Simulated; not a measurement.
A plane-wave DFT run (scalar-relativistic PAW potentials unless the input names others): input and command.

```yaml
crystal:
  lattice:
    - [3.4175724366, 0.0, 0.0]
    - [-1.7087862183, 2.9597045493, 0.0]
    - [0.0, 0.0, 4.6998041623]
  atoms:
    - { symbol: Mg, position: [0.33333333, 0.66666667, -0.0663642499] }
    - { symbol: Mg, position: [0.66666667, 0.33333333, 0.4820452543] }
    - { symbol: O, position: [0.33333333, 0.66666667, 0.4695663736] }
    - { symbol: O, position: [0.66666667, 0.33333333, 0.9239526221] }
basis:
  ecutwfc: 420
kpoints:
  mp_grid: { grid: [9, 8, 7] }
hamiltonian:
  xc: pbe
scf:
  occupations: { method: gaussian, width: 0.02 }
  max_iter: 60
output:
  forces: true
  eigenvalues: true
  stress: true
```

```bash
dft run input.yaml --threads 1 --pin off --max-ram 1331MiB --backend cpu --events-out ev --progress --plain --runs-dir out
```

Abridged log:
```
Warning: crystal.symmetry: narrowed to the stabiliser of the k-point mesh — unitary ops 6 → 1; excluded 5 operations that carry a point of the 9×8×7 mesh (shift [0, 0, 0]) off the mesh (the run samples exactly the mesh kpoints.mp_grid names, as under crystal.symmetry.detect: false, and its converged state has the mesh's symmetry, not the crystal's; ε∞, the Born charges and the force constants of a linear response (`dielectric:` by the response, `phonons.method: dfpt`) are averaged over those of the crystal's operations that the state keeps within a tolerance, where `mesh_tensors`, `unaveraged_ ...
Basis set: ecut = 420 eV, 915 PW (Γ), exchange–correlation on 48×48×64 points (8 copies of the dense FFT grid, shifted against one another)
Bands: 20, of which v1, the nominal top of the filled ones, is band 16 counted from 1 (15 counted from 0)
Symmetry: 1 space group operations
k-points: 253 of 504 (time reversal used)
SCF iter   1: F=—  HF=-4987.828390 eV  |F-HF|=—  |Δ(HF+E_count)|=         —  Δρ=1.20e-3  dr2=4.78e-4  ethr=1.77e-3  ⟨swp⟩=6.3  Hψ=23713  notcnv=0
SCF iter   2: F=—  HF=-4987.828333 eV  |F-HF|=—  |Δ(HF+E_count)|=   5.75e-5  Δρ=5.37e-4  dr2=6.21e-5  ethr=1.49e-6  ⟨swp⟩=2.2  Hψ=11902  notcnv=0
SCF iter   3: F=—  HF=-4987.828524 eV  |F-HF|=—  |Δ(HF+E_count)|=   1.92e-4  Δρ=2.79e-4  dr2=2.19e-5  ethr=1.94e-7  ⟨swp⟩=3.0  Hψ=9136  notcnv=0
SCF iter   4: F=—  HF=-4987.828562 eV  |F-HF|=—  |Δ(HF+E_count)|=   3.73e-5  Δρ=1.31e-4  dr2=5.20e-6  ethr=6.84e-8  ⟨swp⟩=2.5  Hψ=8326  notcnv=0
SCF iter   5: F=—  HF=-4987.828567 eV  |F-HF|=—  |Δ(HF+E_count)|=   5.23e-6  Δρ=3.93e-5  dr2=7.41e-7  ethr=1.63e-8  ⟨swp⟩=2.8  Hψ=8278  notcnv=0
SCF iter   6: F=—  HF=-4987.828567 eV  |F-HF|=—  |Δ(HF+E_count)|=   4.78e-7  Δρ=1.83e-5  dr2=1.30e-7  ethr=2.32e-9  ⟨swp⟩=2.8  Hψ=8260  notcnv=0
SCF iter   7: F=-4987.828567 eV  HF=-4987.828567 eV  |F-HF|=7.46e-9  |Δ(HF+E_count)|=   1.20e-8  Δρ=4.63e-6  dr2=4.63e-9  ethr=3.13e-10  ⟨swp⟩=5.0  Hψ=20525  notcnv=0
SCF 1 converged in 7 iterations: F = -4987.828567 eV  dr2 = 4.63e-9
SCF converged after 7 iterations
Free energy (F): -4987.828567 eV
Harris-Foulkes:  -4987.828567 eV  (|F-HF|=7.46e-9)
Internal energy: -4987.828567 eV  (E = F + TS)
E sigma→0 (E₀):  -4987.828567 eV
Fermi energy:    6.941087 eV
--- Forces (eV/Å), atoms counted from 1 ---
  atom   1  Mg     0.00001228     0.00000051     0.40359538
  atom   2  Mg    -0.00001239     0.00000021    -0.47329422
  atom   3  O      0.00001013    -0.00000656    -0.58599272
  atom   4  O     -0.00000993     0.00000545     0.65570395
--- Stress (GPa, compression-positive) ---
        3.187546      -0.000042      -0.000039
       -0.000042       3.187041      -0.000021
       -0.000039      -0.000022      -4.766957
  P = ⅓ Tr σ = 0.5359 GPa (5.359 kbar)
```

One setting here is unusual or wrong in general: a mesh that breaks the symmetry (kpoints.mp_grid.grid: [9, 9, 6] → [9, 8, 7]). For this cell it did little harm to the result: the run converged in 7 SCF iterations (reference: 6) with an energy at zero smearing within 0.01 meV/atom of the reference's, pressure 0.54 GPa, largest force 0.656 eV/Å, gap on the mesh 3.02 eV. The program drops the symmetry operations that the mesh breaks, which leaves more k-points to solve, 253 here. A reference run from the same start on usual settings converged with pressure 0.54 GPa, largest force 0.656 eV/Å, gap on the mesh 3.02 eV.

Timing: of two timed runs behind this (inputs of 4 atoms), the shorter took 5 s of wall time and the longer 21 s, on one thread (processor not recorded). Of these: PBE single point, 5 s. The program was a development build.
